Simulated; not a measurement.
# Ni3Ge (Pm-3m): a series of runs

The runs below take Ni3Ge through single point, with PBE.

Program: an electronic-structure code. These are calculated values, not measurements. Logs are shortened: lines on timing, memory, paths and dates and some standing lists are left out, and cuts for length are marked.

## 1. Starting point

Symmetry: Pm-3m, No. 221, cubic system. Conventional cell: a = 3.530 Å, b = 3.530 Å, c = 3.530 Å, α = 90.00°, β = 90.00°, γ = 90.00°. Around Ge (site symmetry m-3m) lie 12 Ni at 2.50 Å. Ni (site symmetry 4/mmm) has 4 Ge at 2.50 Å and 8 Ni at 2.50 Å as nearest neighbours.

The cell comes from a database or a generator and needn't be the stable form of this composition.

## 2. Single point, PBE

File input.yaml:

```yaml
crystal:
  lattice:
    - [3.5303341067, 0.0, 0.0]
    - [0.0, 3.5303341067, 0.0]
    - [0.0, 0.0, 3.5303341067]
  atoms:
    - { symbol: Ge, position: [0.0, 0.0, 0.0] }
    - { symbol: Ni, position: [0.5, 0.5, 0.0] }
    - { symbol: Ni, position: [0.0, 0.5, 0.5] }
    - { symbol: Ni, position: [0.5, 0.0, 0.5] }
hamiltonian:
  xc: pbe
  pseudopotentials: { kind: paw }
kpoints:
  mp_grid: { grid: [8, 8, 8] }
scf:
  occupations: { method: fermi_dirac, width: 0.05 }
output:
  forces: true
  stress: true
  eigenvalues: true
```

Potentials or basis: built-in PAW.

The run is started by

```bash
$ dft run input.yaml --threads 2 --pin off --max-ram 5632MiB --backend cpu --events-out ev --progress --plain --runs-dir out
```

Output:

```text
Warning: RAYON_NUM_THREADS=2 ignored (pool sized by the plan → 2); use --threads N
Engine: dft, aarch64-unknown-linux-gnu
Pseudopotentials: kind: paw
Pseudopotential: Ge, paw, valence charge 14, recommended cutoff 420 eV (normal), Ge.paw
Pseudopotential: Ni, paw, valence charge 18, recommended cutoff 420 eV (normal), Ni.paw
Functional definition: PBE
  parameter kappa = 0.804
  parameter beta = 0.06672455060314922
  exchange = pbe_x(kappa = kappa, mu = beta*pi^2/3)
  correlation = pbe_c(beta = beta)
Crystal: 4 atoms, lattice volume = 43.999 Å³
Basis set: ecut = 420 eV, 847 PW (Γ), exchange–correlation on 48×48×48 points (8 copies of the dense FFT grid, shifted against one another)
Bands: 41, of which v1, the nominal top of the filled ones, is band 34 counted from 1 (33 counted from 0)
Symmetry: 48 space group operations
Space group: Pm-3m (ITA 221), of the structure as read, at distance tolerance 3.5e-5 Å
k-points: 35 of 512
Non-local potential: Ge, projectors of the file, l = 0: 2, l = 1: 2, l = 2: 3, l = 3: 1
Non-local potential: Ni, projectors of the file, l = 0: 3, l = 1: 2, l = 2: 3, l = 3: 1
PAW form: soft (Blöchl's): semilocal exchange-correlation on the pseudo side does not see the compensation charge
PAW one-centre angular grid: Ge, 590 points (default); XC on 64 Gauss nodes
PAW one-centre angular grid: Ni, 590 points (default); XC on 64 Gauss nodes
Initial density: superposition of atomic densities (neutral atoms: chi_scale 0, normalization atom), corrected by the library's trained network
Initial wavefunctions: pseudopotential atomic-orbital guess
Functional: x = pbe(κ = 0.804, μ = 0.2195149727645171), c = pbe(β = 0.06672455060314922)
SCF iter   1: F=—  HF=-21815.246259 eV  |F-HF|=—  |Δ(HF+E_count)|=         —  Δρ=4.17e-3  dr2=7.36e-3  ethr=1.77e-3  ⟨swp⟩=6.0  Hψ=4726  notcnv=0  defer=19
preconditioner: auto → Kerker (q_TF=auto, 2.934 Å⁻¹)  [metal: Δε(μ)=0.081 eV  Ē_g=13.269 eV  σ=0.050 eV  W_gap=0.36  n_scr=18 (ndim 8)  ℏωp=37.1 eV  f_vac=0.000  D(μ)=2.13/eV (n_scr^D=18)]
SCF iter   2: F=—  HF=-21815.245737 eV  |F-HF|=—  |Δ(HF+E_count)|=   5.22e-4  Δρ=2.05e-3  dr2=2.58e-3  ethr=1.08e-5  ⟨swp⟩=2.0  Hψ=2808  notcnv=0  defer=20
SCF iter   3: F=—  HF=-21815.245278 eV  |F-HF|=—  |Δ(HF+E_count)|=   4.59e-4  Δρ=1.14e-3  dr2=7.34e-4  ethr=3.79e-6  ⟨swp⟩=2.3  Hψ=1720  notcnv=0  defer=20
SCF iter   4: F=—  HF=-21815.245111 eV  |F-HF|=—  |Δ(HF+E_count)|=   1.67e-4  Δρ=2.50e-4  dr2=3.72e-5  ethr=1.08e-6  ⟨swp⟩=2.3  Hψ=1894  notcnv=0  defer=20
SCF iter   5: F=—  HF=-21815.245071 eV  |F-HF|=—  |Δ(HF+E_count)|=   4.03e-5  Δρ=9.56e-5  dr2=2.49e-6  ethr=5.48e-8  ⟨swp⟩=2.0  Hψ=2083  notcnv=0  defer=20
SCF iter   6: F=—  HF=-21815.245070 eV  |F-HF|=—  |Δ(HF+E_count)|=   1.26e-7  Δρ=2.83e-5  dr2=2.00e-7  ethr=3.66e-9  ⟨swp⟩=2.0  Hψ=2229  notcnv=0  defer=20
SCF iter   7: F=-21815.245070 eV  HF=-21815.245070 eV  |F-HF|=2.89e-8  |Δ(HF+E_count)|=   1.87e-7  Δρ=1.15e-5  dr2=5.63e-8  ethr=1.47e-10  ⟨swp⟩=8.1  Hψ=6270  notcnv=0
SCF 1 converged in 7 iterations: F = -21815.245070 eV  dr2 = 5.63e-8
SCF converged after 7 iterations
Free energy (F): -21815.245070 eV
Harris-Foulkes:  -21815.245070 eV  (|F-HF|=2.89e-8)
Internal energy: -21815.226700 eV  (E = F + TS)
E sigma→0 (E₀):  -21815.235885 eV
Entropy (-TS):   -0.018370 eV (-4.593 meV/atom)
Fermi energy:    18.741985 eV
--- Per-component energies (eV) ---
  E_band       = -831.874327
  E_kinetic    = 968.294596
  E_local      = -12171.164178  (includes V_loc(G=0)·N_el)
  E_nonlocal   = 2332.970947
  E_hartree    = 5169.031149
  E_xc         = -333.116363
  E_vxc        = -397.105115  (∫ρ·V_xc dr)
  E_paw        = -6916.949114  (= ΣΔE_a)
  E_vpaw       = -1902.924760  (= ΣTr[D̂ρ^β])
  E_aug_tail   = 0.001596  (compensation charges beyond the density's cutoff)
  E_ewald      = -10864.295333
  E_smearing   = -0.018370  (= −TS)
  E_closure    = 0.000000  (closes the sum)
  Σ components = -21815.245070   (vs F -21815.245070, Δ=0.00e0)
--- Forces (eV/Å), atoms counted from 1 ---
  atom   1  Ge    -0.00000000     0.00000000     0.00000000
  atom   2  Ni    -0.00000000     0.00000000     0.00000000
  atom   3  Ni     0.00000000     0.00000000     0.00000000
  atom   4  Ni    -0.00000000    -0.00000000     0.00000000
  max |Σ_I F_I| component: 6.26e-29 eV/Å
--- Stress (GPa, compression-positive) ---
        8.458753       0.000000       0.000000
       -0.000000       8.458753       0.000000
       -0.000000       0.000000       8.458753
  P = ⅓ Tr σ = 8.4588 GPa (84.588 kbar)
--- Band table (eV; the first three rows and the last of 35) ---
  k-point 0: bands = ["-84.3822", "-84.3494", "-84.3494", "-44.8580", "-44.8580", "-44.8580", "-44.8060", "-44.8060", "-44.8060", "-44.6508", "-44.6508", "-44.6508", "-5.9654", "-5.9654", "-5.9506", "-5.9506", "-5.9506", "6.1435", "13.8247", "14.9026", "14.9026", "15.3267", "15.3267", "15.3267", "17.2763", "17.2763", "17.2763", "17.7332", "17.7332", "17.7332", "18.1346", "18.1346", "18.4454", "18.7697", "18.7697", "18.7697", "22.6823", "25.5892", "25.5893", "29.2516", "29.2516"]
  k-point 1: bands = ["-84.3811", "-84.3505", "-84.3494", "-44.8554", "-44.8554", "-44.8545", "-44.8068", "-44.8068", "-44.8062", "-44.6549", "-44.6526", "-44.6526", "-5.9647", "-5.9615", "-5.9506", "-5.9506", "-5.9504", "6.3203", "13.8167", "14.5932", "15.0243", "15.2943", "15.2943", "15.3701", "16.8814", "16.8814", "17.2256", "17.2415", "17.9688", "17.9688", "18.1150", "18.1336", "18.3708", "18.7698", "19.1191", "19.1191", "23.1343", "25.5805", "26.2434", "28.7572", "28.8044"]
  k-point 2: bands = ["-84.3780", "-84.3535", "-84.3494", "-44.8483", "-44.8483", "-44.8453", "-44.8095", "-44.8095", "-44.8068", "-44.6654", "-44.6570", "-44.6570", "-5.9630", "-5.9521", "-5.9507", "-5.9507", "-5.9500", "6.8285", "13.0030", "14.4461", "15.1810", "15.1810", "15.3582", "15.4863", "16.5893", "16.5893", "16.8382", "17.0919", "17.8430", "17.8430", "17.9091", "18.0728", "18.2096", "18.7703", "20.1513", "20.1513", "23.4562", "25.5567", "27.1246", "27.3022", "27.3022"]
  k-point 34: bands = ["-84.3602", "-84.3602", "-84.3602", "-44.8812", "-44.8812", "-44.8812", "-44.8056", "-44.7555", "-44.7555", "-44.7555", "-44.6203", "-44.6203", "-5.9636", "-5.9636", "-5.9636", "-5.9261", "-5.9261", "9.7064", "14.6134", "14.6134", "14.6134", "14.8670", "14.8670", "14.8670", "16.5506", "16.5506", "16.5506", "17.3803", "17.3803", "17.3803", "17.5679", "17.5679", "18.1586", "18.5347", "18.5347", "18.5347", "19.4373", "22.9350", "22.9350", "22.9350", "36.0690"]
```

Run time: 1.8 s. Hardware: 2 threads of Arm Neoverse V1, shared host; peak memory 0.35 GiB.

Results:

```
Free energy            : -21815.2451 eV
Pressure               : 8.5 GPa
Band gap on the k mesh : none (metal or under the smearing width)
```

## 3. Single point, PBE, collinear spin, ferromagnetic start

File input.yaml:

```yaml
crystal:
  lattice:
    - [3.5303341067, 0.0, 0.0]
    - [0.0, 3.5303341067, 0.0]
    - [0.0, 0.0, 3.5303341067]
  atoms:
    - { symbol: Ge, position: [0.0, 0.0, 0.0] }
    - { symbol: Ni, position: [0.5, 0.5, 0.0], spin: 1.0 }
    - { symbol: Ni, position: [0.0, 0.5, 0.5], spin: 1.0 }
    - { symbol: Ni, position: [0.5, 0.0, 0.5], spin: 1.0 }
hamiltonian:
  xc: pbe
  pseudopotentials: { kind: paw }
magnetization:
  spin_polarized: true
kpoints:
  mp_grid: { grid: [8, 8, 8] }
scf:
  occupations: { method: fermi_dirac, width: 0.05 }
output:
  forces: true
  stress: true
  eigenvalues: true
```

Potentials or basis: built-in PAW.

The run is started by

```bash
$ dft run input.yaml --threads 2 --pin off --max-ram 5632MiB --backend cpu --events-out ev --progress --plain --runs-dir out
```

Wall time 6.3 s (2 threads of Arm Neoverse V1, shared host); peak memory 0.43 GiB.

Results (log left out):

| Quantity | Value |
| --- | --- |
| Free energy | -21815.2451 eV |
| Pressure | 8.5 GPa |
| Band gap on the k mesh | none (metal or under the smearing width) |
| Net moment | 0.00 μB per cell |
| Absolute moment | 0.00 μB per cell |

Levels at points of the mesh, in eV from the Fermi level:
Spin up:
```csv
k point,band 31,band 32,band 33,band 34,band 35,band 36,band 37,band 38
"(0.00, 0.00, 0.00)",-0.61,-0.61,-0.30,0.03,0.03,0.03,3.94,6.85
"(0.00, 0.00, -0.50)",-1.28,-1.16,-0.56,0.03,3.61,3.61,4.64,5.74
"(0.00, -0.50, -0.50)",-1.24,-1.11,-0.95,-0.94,0.63,0.63,5.70,6.43
"(-0.50, -0.50, -0.50)",-1.17,-1.17,-0.58,-0.21,-0.21,-0.21,0.70,4.19
```
Spin down:
```tsv
k point	band 31	band 32	band 33	band 34	band 35	band 36	band 37	band 38
(0.00, 0.00, 0.00)	-0.61	-0.61	-0.30	0.03	0.03	0.03	3.94	6.85
(0.00, 0.00, -0.50)	-1.28	-1.16	-0.56	0.03	3.61	3.61	4.64	5.74
(0.00, -0.50, -0.50)	-1.24	-1.11	-0.95	-0.94	0.63	0.63	5.70	6.43
(-0.50, -0.50, -0.50)	-1.17	-1.17	-0.58	-0.21	-0.21	-0.21	0.70	4.19
```

Caveat: the starting moments weren't kept.

## 4. Single point, PBE, collinear spin, antiferromagnetic start

Changes to input.yaml since step 3:

```diff
@@ -8,3 +8,3 @@
     - { symbol: Ni, position: [0.5, 0.5, 0.0], spin: 1.0 }
-    - { symbol: Ni, position: [0.0, 0.5, 0.5], spin: 1.0 }
+    - { symbol: Ni, position: [0.0, 0.5, 0.5], spin: -1.0 }
     - { symbol: Ni, position: [0.5, 0.0, 0.5], spin: 1.0 }
```

Potentials or basis: built-in PAW.

The run is started by

```bash
$ dft run input.yaml --threads 2 --pin off --max-ram 5632MiB --backend cpu --events-out ev --progress --plain --runs-dir out
```

Output:

```text
Warning: RAYON_NUM_THREADS=2 ignored (pool sized by the plan → 2); use --threads N
[... 9 set-up lines as earlier in the session ...]
Crystal: 4 atoms, lattice volume = 43.999 Å³
Basis set: ecut = 420 eV, 847 PW (Γ), exchange–correlation on 48×48×48 points (8 copies of the dense FFT grid, shifted against one another)
[... 55 lines left out ...]
  E_vpaw       = -1902.930469  (= ΣTr[D̂ρ^β])
  E_aug_tail   = 0.001596  (compensation charges beyond the density's cutoff)
  E_ewald      = -10864.295333
  E_smearing   = -0.018371  (= −TS)
  E_closure    = 0.000000  (closes the sum)
  Σ components = -21815.245070   (vs F -21815.245070, Δ=0.00e0)
--- Forces (eV/Å), atoms counted from 1 ---
  atom   1  Ge     0.00000000     0.00000000     0.00000000
  atom   2  Ni     0.00000000     0.00000000     0.00000000
  atom   3  Ni     0.00000000     0.00000000     0.00000000
  atom   4  Ni     0.00000000     0.00000000     0.00000000
  max |Σ_I F_I| component: 3.79e-29 eV/Å
--- Stress (GPa, compression-positive) ---
        8.458535       0.000000       0.000000
        0.000000       8.458458       0.000000
        0.000000       0.000000       8.458458
  P = ⅓ Tr σ = 8.4585 GPa (84.585 kbar)
--- Band table (eV; the first three rows and the last of 150) ---
  k-point 0 ↑: bands = ["-84.3822", "-84.3494", "-84.3494", "-44.8580", "-44.8580", "-44.8580", "-44.8060", "-44.8060", "-44.8060", "-44.6508", "-44.6508", "-44.6508", "-5.9656", "-5.9656", "-5.9508", "-5.9508", "-5.9508", "6.1435", "13.8248", "14.9026", "14.9026", "15.3267", "15.3267", "15.3267", "17.2763", "17.2763", "17.2763", "17.7332", "17.7332", "17.7332", "18.1346", "18.1346", "18.4454", "18.7697", "18.7697", "18.7697", "22.6823", "25.5892", "25.5892", "29.2517", "29.2517", "29.2517", "32.2387"]
  k-point 1 ↑: bands = ["-84.3811", "-84.3505", "-84.3494", "-44.8554", "-44.8554", "-44.8545", "-44.8068", "-44.8068", "-44.8062", "-44.6549", "-44.6526", "-44.6526", "-5.9649", "-5.9617", "-5.9509", "-5.9509", "-5.9507", "6.3203", "13.8168", "14.5932", "15.0243", "15.2943", "15.2943", "15.3701", "16.8814", "16.8814", "17.2256", "17.2415", "17.9687", "17.9687", "18.1151", "18.1337", "18.3708", "18.7698", "19.1191", "19.1191", "23.1343", "25.5805", "26.2434", "28.7572", "28.8044", "28.8044", "31.5341"]
  k-point 2 ↑: bands = ["-84.3780", "-84.3535", "-84.3494", "-44.8484", "-44.8483", "-44.8453", "-44.8095", "-44.8095", "-44.8068", "-44.6654", "-44.6570", "-44.6570", "-5.9633", "-5.9523", "-5.9509", "-5.9509", "-5.9502", "6.8285", "13.0030", "14.4461", "15.1810", "15.1810", "15.3582", "15.4863", "16.5893", "16.5893", "16.8381", "17.0919", "17.8430", "17.8431", "17.9091", "18.0728", "18.2096", "18.7703", "20.1513", "20.1513", "23.4562", "25.5567", "27.1246", "27.3022", "27.3022", "29.1291", "30.2528"]
  k-point 74 ↓: bands = ["-84.3602", "-84.3602", "-84.3602", "-44.8813", "-44.8813", "-44.8812", "-44.8056", "-44.7555", "-44.7555", "-44.7555", "-44.6203", "-44.6202", "-5.9638", "-5.9638", "-5.9638", "-5.9263", "-5.9263", "9.7063", "14.6134", "14.6134", "14.6134", "14.8669", "14.8669", "14.8669", "16.5506", "16.5506", "16.5506", "17.3803", "17.3803", "17.3803", "17.5679", "17.5679", "18.1587", "18.5347", "18.5347", "18.5347", "19.4373", "22.9350", "22.9350", "22.9350", "36.0689", "36.0689", "36.0689"]
```

It took 35 s on 2 threads of Arm Neoverse V1, shared host; peak memory 0.61 GiB.

Results:

| Item | Value |
| --- | --- |
| Free energy | -21815.2451 eV |
| Pressure | 8.5 GPa |
| Band gap on the k mesh | none (metal or under the smearing width) |
| Net moment | 0.00 μB per cell |
| Absolute moment | 0.00 μB per cell |

Caveat: the starting moments weren't kept.

## 5. Overview

```tsv
spin	gap on the mesh (eV)	pressure (GPa)	moment (μB)
off	none	8.5	-
collinear, ferromagnetic start	none	8.5	0.00
collinear, antiferromagnetic start	none	8.5	0.00
```

Alike in all rows: task single point; level PBE; potentials or basis built-in PAW; cell as given; k mesh 8 × 8 × 8; cutoff (eV) 420; smearing fermi-dirac 0.05 eV.

Every run on the cell as given and a fine mesh finds a metal.

Caveats: the starting moments weren't kept (some runs).

Absolute energies hang on the potentials; compare differences alone.
